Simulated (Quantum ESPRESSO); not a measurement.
# TiNi (Pm-3m) in Quantum ESPRESSO: notebook

The runs below take TiNi through single point, with PBEsol.

Everything below comes from runs of Quantum ESPRESSO 7.5. Logs are shortened: lines on timing, memory, paths and dates and some standing lists are left out, and cuts for length are marked.

### Step 1. The crystal as given

It takes space group Pm-3m (No. 221, cubic). Conventional cell: a = 2.988 Å, b = 2.988 Å, c = 2.988 Å, α = 90.00°, β = 90.00°, γ = 90.00°. Around Ni (site symmetry m-3m) lie 8 Ti at 2.59 Å. Ti (site symmetry m-3m) has 8 Ni at 2.59 Å as nearest neighbours.

The cell comes from a database or a generator and needn't be the stable form of this composition.

### Step 2. Single point, PBEsol, collinear spin, ferrimagnetic start

The input, pw.in:

```
&CONTROL
  calculation = 'scf'
  prefix = 'pwscf'
  outdir = './tmp'
  pseudo_dir = './pseudo'
  tprnfor = .true.
  tstress = .true.
  disk_io = 'nowf'
/
&SYSTEM
  ibrav = 0
  nat = 2
  ntyp = 2
  ecutwfc = 45
  ecutrho = 360
  nbnd = 25
  occupations = 'smearing'
  smearing = 'fd'
  degauss = 0.00367493
  nspin = 2
  starting_magnetization(1) = 0.0556
  starting_magnetization(2) = -0.0417
/
&ELECTRONS
  conv_thr = 4d-10
  electron_maxstep = 120
  mixing_beta = 0.3
/
ATOMIC_SPECIES
Ni    58.6934 ni_pbesol_v1.4.uspp.F.UPF
Ti    47.8670 ti_pbesol_v1.4.uspp.F.UPF
CELL_PARAMETERS angstrom
   2.9880661300    0.0000000000    0.0000000000
   0.0000000000    2.9880661300    0.0000000000
   0.0000000000    0.0000000000    2.9880661300
ATOMIC_POSITIONS angstrom
Ni     0.0000000000    0.0000000000    0.0000000000
Ti     1.4940330650    1.4940330650    1.4940330650
K_POINTS automatic
9 9 9 0 0 0
```

Potentials or basis: GBRV 1.5 PBEsol.

On the command line:

```sh
> OMP_NUM_THREADS=1 mpirun -n 2 pw.x -nk 2 -in pw.in > pw.out
```

pw.out:

```text
This program is part of the open-source Quantum ESPRESSO suite
     for quantum simulation of materials; please cite
[... 6 lines left out ...]
     using ibrav=0 with symmetry is DISCOURAGED, use correct ibrav instead

     K-points division:     npool     =       2
     Subspace diagonalization in iterative solution of the eigenvalue problem:
     a serial algorithm will be used

     G-vector sticks info
     --------------------
     sticks:   dense  smooth     PW     G-vecs:    dense   smooth      PW
     Sum         917     457    145                20719     7249    1357

     Using Slab Decomposition

     bravais-lattice index     =            0
     lattice parameter (alat)  =       5.6466  a.u.
     unit-cell volume          =     180.0393 (a.u.)^3
     number of atoms/cell      =            2
     number of atomic types    =            2
     number of electrons       =        30.00
     number of Kohn-Sham states=           25
     kinetic-energy cutoff     =      45.0000  Ry
     charge density cutoff     =     360.0000  Ry
     scf convergence threshold =      4.0E-10
     mixing beta               =       0.3000
     number of iterations used =            8  plain     mixing
     Exchange-correlation= SLA  PW   PSX  PSC
                           (   1   4  10   8   0   0   0)

     celldm(1)=   5.646627  celldm(2)=   0.000000  celldm(3)=   0.000000
     celldm(4)=   0.000000  celldm(5)=   0.000000  celldm(6)=   0.000000

     crystal axes: (cart. coord. in units of alat)
               a(1) = (   1.000000   0.000000   0.000000 )
               a(2) = (   0.000000   1.000000   0.000000 )
               a(3) = (   0.000000   0.000000   1.000000 )

     reciprocal axes: (cart. coord. in units 2 pi/alat)
               b(1) = (  1.000000  0.000000  0.000000 )
               b(2) = (  0.000000  1.000000  0.000000 )
               b(3) = (  0.000000  0.000000  1.000000 )

     PseudoPot. # 1 for Ni read from file:
     ni_pbesol_v1.4.uspp.F.UPF
     Pseudo is Ultrasoft + core correction, Zval = 18.0
     Generated by new atomic code, or converted to UPF format
     Using radial grid of  865 points,  6 beta functions with:
                l(1) =   0
                l(2) =   0
                l(3) =   1
                l(4) =   1
                l(5) =   2
                l(6) =   2
     Q(r) pseudized with 10 coefficients,  rinner =    0.980   0.980   0.980
                                                       0.980   0.980

     PseudoPot. # 2 for Ti read from file:
     ti_pbesol_v1.4.uspp.F.UPF
     Pseudo is Ultrasoft + core correction, Zval = 12.0
     Generated by new atomic code, or converted to UPF format
     Using radial grid of  851 points,  6 beta functions with:
                l(1) =   0
                l(2) =   0
                l(3) =   1
                l(4) =   1
                l(5) =   2
                l(6) =   2
     Q(r) pseudized with  6 coefficients,  rinner =    1.000   1.000   1.000
                                                       1.000   1.000

     atomic species   valence    mass     pseudopotential
     Ni               18.00    58.69340     Ni( 1.00)
     Ti               12.00    47.86700     Ti( 1.00)

     Starting magnetic structure
     atomic species   magnetization
     Ni              0.056
     Ti             -0.042

     48 Sym. Ops., with inversion, found

   Cartesian axes

     site n.     atom                  positions (alat units)
         1        Ni     tau(   1) = (   0.0000000   0.0000000   0.0000000  )
         2        Ti     tau(   2) = (   0.5000000   0.5000000   0.5000000  )

     number of k points=    35  Fermi-Dirac smearing, width (Ry)=  0.0037
                       cart. coord. in units 2pi/alat
        k(    1) = (   0.0000000   0.0000000   0.0000000), wk =   0.0013717
        k(    2) = (   0.0000000   0.0000000   0.1111111), wk =   0.0082305
        k(    3) = (   0.0000000   0.0000000   0.2222222), wk =   0.0082305
        k(    4) = (   0.0000000   0.0000000   0.3333333), wk =   0.0082305
        k(    5) = (   0.0000000   0.0000000   0.4444444), wk =   0.0082305
        k(    6) = (   0.0000000   0.1111111   0.1111111), wk =   0.0164609
[... 27 lines left out ...]
        k(   34) = (   0.3333333   0.4444444   0.4444444), wk =   0.0329218
        k(   35) = (   0.4444444   0.4444444   0.4444444), wk =   0.0109739

     Dense  grid:    20719 G-vectors     FFT dimensions: (  36,  36,  36)

     Smooth grid:     7249 G-vectors     FFT dimensions: (  25,  25,  25)

     Check: negative core charge=   -0.000015
     Generating pointlists ...
     new r_m :   0.3572 (alat units)  2.0172 (a.u.) for type    1
     new r_m :   0.3572 (alat units)  2.0172 (a.u.) for type    2

     Initial potential from superposition of free atoms

     starting charge      27.0000, renormalised to      30.0000

     negative rho (up, down):  4.246E-04 4.616E-04
     Starting wfcs are   23 randomized atomic wfcs +    2 random wfcs

     Self-consistent Calculation

     iteration #  1     ecut=    45.00 Ry     beta= 0.30
     Davidson diagonalization with overlap
     ethr =  1.00E-02,  avg # of iterations =  5.1

     negative rho (up, down):  1.933E-04 1.995E-04

     total energy              =    -442.83825980 Ry
     estimated scf accuracy    <      65.54674360 Ry

     total magnetization       =    -0.14 Bohr mag/cell
     absolute magnetization    =     0.20 Bohr mag/cell

     iteration #  2     ecut=    45.00 Ry     beta= 0.30
     Davidson diagonalization with overlap
     ethr =  1.00E-02,  avg # of iterations =  3.1

     negative rho (up, down):  2.592E-04 2.647E-04

     total energy              =    -463.07914272 Ry
     estimated scf accuracy    <      22.24326380 Ry

     total magnetization       =     0.03 Bohr mag/cell
     absolute magnetization    =     0.06 Bohr mag/cell

     iteration #  3     ecut=    45.00 Ry     beta= 0.30
     Davidson diagonalization with overlap
     ethr =  1.00E-02,  avg # of iterations =  2.0

     negative rho (up, down):  3.155E-04 3.200E-04
[... 256 lines left out ...]
     total magnetization       =    -0.00 Bohr mag/cell
     absolute magnetization    =     0.00 Bohr mag/cell

     iteration # 25     ecut=    45.00 Ry     beta= 0.30
     Davidson diagonalization with overlap
     ethr =  4.47E-10,  avg # of iterations =  1.0

     negative rho (up, down):  3.231E-04 3.232E-04

     total energy              =    -462.28574517 Ry
     estimated scf accuracy    <          3.8E-09 Ry

     total magnetization       =     0.00 Bohr mag/cell
     absolute magnetization    =     0.00 Bohr mag/cell

     iteration # 26     ecut=    45.00 Ry     beta= 0.30
     Davidson diagonalization with overlap
     ethr =  1.26E-11,  avg # of iterations =  1.1

     negative rho (up, down):  3.231E-04 3.231E-04

     Magnetic moment per site  (integrated on atomic sphere of radius R)
     atom   1 (R=0.357)  charge= 16.9757  magn=  0.0001
     atom   2 (R=0.357)  charge=  9.9921  magn=  0.0002

     End of self-consistent calculation

 ------ SPIN UP ------------

          k = 0.0000 0.0000 0.0000 (   925 PWs)   bands (ev):

   -87.0578 -47.5930 -47.5930 -47.5930 -40.6621 -16.8698 -16.8698 -16.8698
     8.3431  12.3044  12.3044  14.2255  14.2255  14.2255  16.6864  16.6864
    18.8651  18.8651  18.8651  24.8534  24.8534  24.8534  31.3698  31.3698
    34.7722

          k = 0.0000 0.0000 0.1111 (   916 PWs)   bands (ev):

   -87.0577 -47.5948 -47.5929 -47.5929 -40.6581 -16.9060 -16.8671 -16.8671
     8.5853  12.4020  12.4024  14.2089  14.2089  14.2589  16.5841  16.7229
    18.5510  18.5510  18.8247  23.7682  25.4077  25.4077  31.2329  31.9839
    35.6028

          k = 0.0000 0.0000 0.2222 (   912 PWs)   bands (ev):

   -87.0574 -47.5994 -47.5925 -47.5925 -40.6480 -16.9970 -16.8603 -16.8603
     9.2816  12.6312  12.6769  14.1709  14.1709  14.3463  16.2952  16.7271
    17.8915  17.8915  18.7194  21.8664  26.7933  26.7933  30.8605  32.4122
    35.5884

          k = 0.0000 0.0000 0.3333 (   912 PWs)   bands (ev):

   -87.0572 -47.6046 -47.5921 -47.5921 -40.6365 -17.0990 -16.8526 -16.8526
    10.3353  12.7973  13.0631  14.1362  14.1362  14.4511  15.8892  16.3692
    17.2773  17.2773  18.5940  20.5259  28.6315  28.6315  30.4114  32.4584
    35.1517

          k = 0.0000 0.0000 0.4444 (   904 PWs)   bands (ev):
[... 195 lines left out ...]
          k = 0.3333 0.3333 0.4444 (   931 PWs)   bands (ev):

   -87.0558 -47.6049 -47.6015 -47.6014 -40.5861 -17.1039 -17.0368 -17.0353
    13.0382  13.0966  13.4221  13.6242  13.6494  14.3520  15.3963  15.7785
    18.2304  18.7700  20.6247  22.0816  24.1771  25.2927  26.9944  27.8052
    29.6132

          k = 0.3333 0.4444 0.4444 (   924 PWs)   bands (ev):

   -87.0556 -47.6045 -47.6045 -47.6012 -40.5797 -17.0967 -17.0961 -17.0295
    13.1096  13.1729  13.3691  13.4376  14.3081  14.3212  15.1929  15.4351
    18.5337  19.1927  21.5757  22.4827  23.2801  24.8595  26.3989  28.0343
    28.2171

          k = 0.4444 0.4444 0.4444 (   925 PWs)   bands (ev):

   -87.0555 -47.6042 -47.6042 -47.6042 -40.5731 -17.0900 -17.0896 -17.0896
    13.2828  13.3808  13.3808  13.9781  14.0147  14.0147  15.1071  15.1071
    19.2256  19.2256  22.5051  23.0017  24.0311  24.0311  26.3257  26.3257
    26.9478

 ------ SPIN DOWN ----------

          k = 0.0000 0.0000 0.0000 (   925 PWs)   bands (ev):

   -87.0576 -47.5928 -47.5928 -47.5928 -40.6619 -16.8696 -16.8696 -16.8696
     8.3433  12.3046  12.3046  14.2256  14.2256  14.2256  16.6867  16.6867
    18.8653  18.8653  18.8653  24.8535  24.8535  24.8535  31.3700  31.3700
    34.7724

          k = 0.0000 0.0000 0.1111 (   916 PWs)   bands (ev):

   -87.0575 -47.5946 -47.5927 -47.5927 -40.6579 -16.9058 -16.8669 -16.8669
     8.5855  12.4022  12.4026  14.2090  14.2090  14.2590  16.5844  16.7231
    18.5512  18.5512  18.8249  23.7683  25.4079  25.4079  31.2330  31.9840
    35.6030

          k = 0.0000 0.0000 0.2222 (   912 PWs)   bands (ev):

   -87.0572 -47.5992 -47.5923 -47.5923 -40.6478 -16.9968 -16.8601 -16.8601
     9.2817  12.6314  12.6771  14.1710  14.1710  14.3464  16.2955  16.7274
    17.8917  17.8917  18.7196  21.8665  26.7934  26.7934  30.8607  32.4124
    35.5886

          k = 0.0000 0.0000 0.3333 (   912 PWs)   bands (ev):

   -87.0570 -47.6045 -47.5919 -47.5919 -40.6363 -17.0988 -16.8524 -16.8524
    10.3354  12.7975  13.0633  14.1363  14.1363  14.4512  15.8894  16.3695
    17.2775  17.2775  18.5942  20.5261  28.6317  28.6317  30.4115  32.4587
    35.1518

          k = 0.0000 0.0000 0.4444 (   904 PWs)   bands (ev):
[... 195 lines left out ...]
          k = 0.3333 0.3333 0.4444 (   931 PWs)   bands (ev):

   -87.0556 -47.6047 -47.6013 -47.6012 -40.5860 -17.1037 -17.0366 -17.0351
    13.0383  13.0968  13.4223  13.6243  13.6496  14.3522  15.3965  15.7787
    18.2306  18.7703  20.6249  22.0818  24.1772  25.2929  26.9946  27.8054
    29.6134

          k = 0.3333 0.4444 0.4444 (   924 PWs)   bands (ev):

   -87.0554 -47.6044 -47.6043 -47.6010 -40.5795 -17.0965 -17.0959 -17.0293
    13.1097  13.1731  13.3692  13.4378  14.3083  14.3214  15.1932  15.4353
    18.5339  19.1930  21.5759  22.4829  23.2802  24.8598  26.3991  28.0345
    28.2173

          k = 0.4444 0.4444 0.4444 (   925 PWs)   bands (ev):

   -87.0553 -47.6040 -47.6040 -47.6040 -40.5729 -17.0898 -17.0894 -17.0894
    13.2829  13.3810  13.3810  13.9783  14.0149  14.0149  15.1073  15.1073
    19.2258  19.2258  22.5052  23.0019  24.0314  24.0314  26.3259  26.3259
    26.9480

     the Fermi energy is    16.2440 ev

!    total energy              =    -462.28574517 Ry
     estimated scf accuracy    <          1.3E-10 Ry
     smearing contrib. (-TS)   =      -0.00216483 Ry
     internal energy E=F+TS    =    -462.28358034 Ry

     The total energy is F=E-TS. E is the sum of the following terms:
     one-electron contribution =    -255.98499541 Ry
     hartree contribution      =     143.27523957 Ry
     xc contribution           =     -53.06200075 Ry
     ewald contribution        =    -296.51182374 Ry

     total magnetization       =     0.00 Bohr mag/cell
     absolute magnetization    =     0.00 Bohr mag/cell

     convergence has been achieved in  26 iterations

     negative rho (up, down):  3.231E-04 3.231E-04

     Forces acting on atoms (cartesian axes, Ry/au):

     atom    1 type  1   force =     0.00000000    0.00000000    0.00000000
     atom    2 type  2   force =     0.00000000    0.00000000    0.00000000

     Total force =     0.000000     Total SCF correction =     0.000000

     Computing stress (Cartesian axis) and pressure

     negative rho (up, down):  3.231E-04 3.231E-04
          total   stress  (Ry/bohr**3)                   (kbar)     P=      -31.89
  -0.00021678   0.00000000   0.00000000          -31.89        0.00        0.00
   0.00000000  -0.00021678   0.00000000            0.00      -31.89        0.00
   0.00000000   0.00000000  -0.00021678            0.00        0.00      -31.89

=------------------------------------------------------------------------------=
   JOB DONE.
=------------------------------------------------------------------------------=
```

Run time: 20 s. Hardware: 2 MPI ranks of Intel Xeon Platinum 8488C (Sapphire Rapids), shared host; peak memory 0.2 GiB.

Results:

```
Free energy                                           : -6289.7180 eV
Pressure                                              : -3.2 GPa
Band gap on the k mesh                                : none (metal or under the smearing width)
Net moment                                            : 0.00 μB per cell
Absolute moment                                       : 0.00 μB per cell
Valence electrons inside the program's atomic spheres : Ni 16.98; Ti 9.99
```

### Step 3. Single point, PBEsol, collinear spin, random start

Changes to pw.in since step 2:

```diff
@@ -20,4 +20,4 @@
   nspin = 2
-  starting_magnetization(1) = 0.0556
-  starting_magnetization(2) = -0.0417
+  starting_magnetization(1) = -0.0389
+  starting_magnetization(2) = -0.0192
 /
```

Potentials or basis: GBRV 1.5 PBEsol.

On the command line:

```sh
> OMP_NUM_THREADS=1 mpirun -n 2 pw.x -nk 2 -in pw.in > pw.out
```

It took 18 s on 2 MPI ranks of Intel Xeon Platinum 8488C (Sapphire Rapids), shared host; peak memory 0.2 GiB.

Results (log left out):

| Property | Result |
| --- | --- |
| Free energy | -6289.7180 eV |
| Pressure | -3.2 GPa |
| Band gap on the k mesh | none (metal or under the smearing width) |
| Net moment | 0.00 μB per cell |
| Absolute moment | 0.00 μB per cell |
| Valence electrons inside the program's atomic spheres | Ni 16.98; Ti 9.99 |

Levels at points of the mesh, in eV from the Fermi level:
Spin up:
```csv
k point,band 13,band 14,band 15,band 16,band 17,band 18
"(0.00, 0.00, 0.00)",-2.02,-2.02,0.44,0.44,2.62,2.62
```
Spin down:
```csv
k point,band 12,band 13,band 14,band 15,band 16,band 17,band 18,band 19
"(0.00, 0.00, 0.00)",-2.02,-2.02,-2.02,0.44,0.44,2.62,2.62,2.62
```

### Step 4. Single point, PBEsol, non-collinear spin, random start

Changes to pw.in since step 3:

```diff
@@ -15,3 +15,3 @@
   ecutrho = 360
-  nbnd = 25
+  nbnd = 50
   occupations = 'smearing'
@@ -19,5 +19,9 @@
   degauss = 0.00367493
-  nspin = 2
-  starting_magnetization(1) = -0.0389
-  starting_magnetization(2) = -0.0192
+  noncolin = .true.
+  starting_magnetization(1) = 0.0389
+  angle1(1) = 93.77
+  angle2(1) = 83.18
+  starting_magnetization(2) = 0.0192
+  angle1(2) = 141.07
+  angle2(2) = 5.16
 /
```

Potentials or basis: GBRV 1.5 PBEsol.

On the command line:

```sh
> OMP_NUM_THREADS=1 mpirun -n 2 pw.x -nk 2 -in pw.in > pw.out
```

pw.out:

```text
This program is part of the open-source Quantum ESPRESSO suite
     for quantum simulation of materials; please cite
         "P. Giannozzi et al., J. Phys.:Condens. Matter 21 395502 (2009);
         "P. Giannozzi et al., J. Phys.:Condens. Matter 29 465901 (2017);
         "P. Giannozzi et al., J. Chem. Phys. 152 154105 (2020);
     in publications or presentations arising from this work. More details at

     Fixed quantization axis for GGA:     0.118494    0.990775   -0.065751
     Message from routine setup:
     using ibrav=0 with symmetry is DISCOURAGED, use correct ibrav instead

     K-points division:     npool     =       2
     Subspace diagonalization in iterative solution of the eigenvalue problem:
     a serial algorithm will be used

     G-vector sticks info
     --------------------
     sticks:   dense  smooth     PW     G-vecs:    dense   smooth      PW
     Sum         917     457    145                20719     7249    1357

     Using Slab Decomposition

[... 577 lines left out ...]

     End of self-consistent calculation

     Number of k-points >= 100: set verbosity='high' to print the bands.

     the Fermi energy is    16.2440 ev

!    total energy              =    -462.28574516 Ry
     estimated scf accuracy    <          2.9E-10 Ry
     smearing contrib. (-TS)   =      -0.00216483 Ry
     internal energy E=F+TS    =    -462.28358033 Ry

     The total energy is F=E-TS. E is the sum of the following terms:
     one-electron contribution =    -255.98498810 Ry
     hartree contribution      =     143.27523253 Ry
     xc contribution           =     -53.06200103 Ry
     ewald contribution        =    -296.51182374 Ry

     total magnetization       =     0.00     0.00    -0.00 Bohr mag/cell
     absolute magnetization    =     0.00 Bohr mag/cell

     convergence has been achieved in  38 iterations

     negative rho (up, down):  6.462E-04 0.000E+00

     Forces acting on atoms (cartesian axes, Ry/au):

     atom    1 type  1   force =     0.00000000    0.00000000    0.00000000
     atom    2 type  2   force =     0.00000000    0.00000000    0.00000000

     Total force =     0.000000     Total SCF correction =     0.000000

     Computing stress (Cartesian axis) and pressure

     negative rho (up, down):  6.462E-04 0.000E+00
          total   stress  (Ry/bohr**3)                   (kbar)     P=      -31.91
  -0.00021689   0.00000000   0.00000000          -31.91        0.00        0.00
   0.00000000  -0.00021689   0.00000000            0.00      -31.91        0.00
   0.00000000   0.00000000  -0.00021689            0.00        0.00      -31.91

=------------------------------------------------------------------------------=
   JOB DONE.
=------------------------------------------------------------------------------=
```

Run time: 8.7 min. Hardware: 2 MPI ranks of Intel Xeon Platinum 8488C (Sapphire Rapids), shared host; peak memory 0.72 GiB.

Results:

| Quantity | Value |
| --- | --- |
| Free energy | -6289.7180 eV |
| Pressure | -3.2 GPa |
| Band gap on the k mesh | none (metal or under the smearing width) |
| Net moment | 0.00 μB per cell |
| Absolute moment | 0.00 μB per cell |

Moments on the atoms (μB; x, y, z):
```
Ni  0.00 0.00 0.00
Ti  0.00 0.00 0.00
```

Caveat: non-collinear GGA energies in this program can be off by tens of meV an atom and hang on the start.

### Step 5. Summary

```csv
spin,gap on the mesh (eV),pressure (GPa),moment (μB)
"collinear, ferrimagnetic start",none,-3.2,0.00
"collinear, random start",none,-3.2,0.00
"non-collinear, random start",none,-3.2,0.00
```

Alike in all rows: task single point; level PBEsol; potentials or basis GBRV 1.5 PBEsol; cell as given; k mesh 9 × 9 × 9; cutoff (eV) 612; smearing fermi-dirac 0.05 eV.

Every run on the cell as given and a fine mesh finds a metal.

Caveats: non-collinear GGA energies in this program can be off by tens of meV an atom and hang on the start (some runs).

Total energies depend on the potentials used, so only differences within one code and one set of settings carry meaning.
